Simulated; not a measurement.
**PbAu2: levels along high-symmetry lines**

```yaml
crystal:
  lattice:
    - [0.00000, 3.96350, 3.96350]
    - [3.96350, 0.00000, 3.96350]
    - [3.96350, 3.96350, 0.00000]
  atoms:
    - { symbol: Pb, position: [0.50000, 0.50000, 0.50000] }
    - { symbol: Pb, position: [0.75000, 0.75000, 0.75000] }
    - { symbol: Au, position: [0.12500, 0.12500, 0.12500] }
    - { symbol: Au, position: [0.62500, 0.12500, 0.12500] }
    - { symbol: Au, position: [0.12500, 0.12500, 0.62500] }
    - { symbol: Au, position: [0.12500, 0.62500, 0.12500] }
```

Atom numbers follow the list: Pb1, Pb2, Au3, Au4, Au5, Au6.

The cell comes from COD entry 1510457, which wasn't checked; take it as a given geometry. It is an old determination, and later ones may differ.

Spin–orbit coupling is left out, though it moves levels of the heavy atoms by tenths of an eV or more.

These are results of DFT, PBE, all-electron LAPW, scalar-relativistic, not measurements.

Settings: a Γ-centred 7×7×7 k mesh, Fermi–Dirac smearing of 0.05 eV, basis error target 1 meV/atom, no spin polarisation.

Points in fractions of the reciprocal vectors of this cell: Γ (0, 0, 0), X (0.5, 0, 0.5), U (0.625, 0.25, 0.625), K (0.375, 0.375, 0.75), L (0.5, 0.5, 0.5), W (0.5, 0.25, 0.75). The path joins them by straight lines in the order Γ–X–U–K–Γ–L–W–X; legs that retrace an earlier one aren't tabulated. Energies are in eV from the Fermi level.

Metal or insulator at this level of theory?

No gap opens: metallic or semimetallic.

Tabulate bands 119 to 125, counted from the lowest band of the run, along the path.


| k (1/Å) | point | band 119 | band 120 | band 121 | band 122 | band 123 | band 124 | band 125 |
| --- | --- | --- | --- | --- | --- | --- | --- | --- |
| 0.00 | Γ | -1.47 | -1.00 | -1.00 | -1.00 | 0.41 | 1.36 | 1.36 |
| 0.20 |  | -1.74 | -0.89 | -0.89 | -0.47 | 0.23 | 0.63 | 1.98 |
| 0.40 |  | -2.33 | -2.26 | -0.87 | -0.87 | 0.41 | 2.18 | 3.12 |
| 0.59 |  | -2.97 | -2.83 | -0.88 | -0.88 | 1.22 | 3.82 | 3.82 |
| 0.79 | X | -2.98 | -2.98 | -0.88 | -0.88 | 2.81 | 2.81 | 4.15 |
| 0.86 |  | -2.98 | -2.95 | -0.88 | -0.85 | 2.61 | 2.68 | 4.07 |
| 0.93 |  | -2.91 | -2.87 | -0.87 | -0.73 | 2.23 | 2.34 | 3.86 |
| 1.00 |  | -2.80 | -2.77 | -0.86 | -0.52 | 1.88 | 1.89 | 3.61 |
| 1.07 | U | -2.74 | -2.65 | -0.85 | -0.24 | 1.40 | 1.67 | 3.37 |
| 1.19 |  | -2.73 | -2.47 | -0.73 | -0.10 | 0.81 | 1.50 | 3.38 |
| 1.32 |  | -2.73 | -2.30 | -0.43 | -0.24 | 0.43 | 1.33 | 3.50 |
| 1.44 |  | -2.73 | -2.47 | -0.73 | -0.10 | 0.81 | 1.50 | 3.38 |
| 1.56 | K | -2.74 | -2.65 | -0.85 | -0.24 | 1.40 | 1.67 | 3.37 |
| 1.77 |  | -2.65 | -2.28 | -0.74 | 0.04 | 0.12 | 2.19 | 2.61 |
| 1.98 |  | -1.86 | -1.86 | -0.62 | -0.33 | -0.05 | 0.85 | 2.59 |
| 2.19 |  | -1.56 | -1.11 | -0.40 | -0.30 | -0.25 | 0.62 | 1.81 |
| 2.40 | Γ | -1.47 | -1.00 | -1.00 | -1.00 | 0.41 | 1.36 | 1.36 |
| 2.57 |  | -1.47 | -0.75 | -0.71 | -0.71 | 0.03 | 1.18 | 1.18 |
| 2.74 |  | -1.47 | -1.37 | -0.68 | -0.68 | 0.35 | 1.13 | 1.13 |
| 2.91 |  | -1.90 | -1.47 | -0.91 | -0.91 | 1.10 | 1.29 | 1.29 |
| 3.09 | L | -2.06 | -1.47 | -1.02 | -1.02 | 1.36 | 1.36 | 1.72 |
| 3.23 |  | -2.19 | -1.71 | -0.90 | -0.89 | 1.22 | 1.60 | 2.10 |
| 3.37 |  | -2.56 | -2.03 | -0.67 | -0.61 | 0.80 | 2.04 | 2.58 |
| 3.51 |  | -2.73 | -2.30 | -0.43 | -0.24 | 0.43 | 1.33 | 3.50 |
| 3.65 | W | -2.56 | -2.56 | -0.20 | -0.20 | 0.63 | 0.63 | 4.50 |
| 3.74 |  | -2.64 | -2.64 | -0.45 | -0.45 | 1.05 | 1.05 | 4.47 |
| 3.84 |  | -2.82 | -2.82 | -0.71 | -0.71 | 1.79 | 1.79 | 4.38 |
| 3.94 |  | -2.94 | -2.94 | -0.85 | -0.85 | 2.48 | 2.48 | 4.24 |
| 4.04 | X | -2.98 | -2.98 | -0.88 | -0.88 | 2.81 | 2.81 | 4.15 |

The run behind this (6 atoms in its input) took 1.7 min of wall time on 2 threads (processor not recorded). The program was a development build.
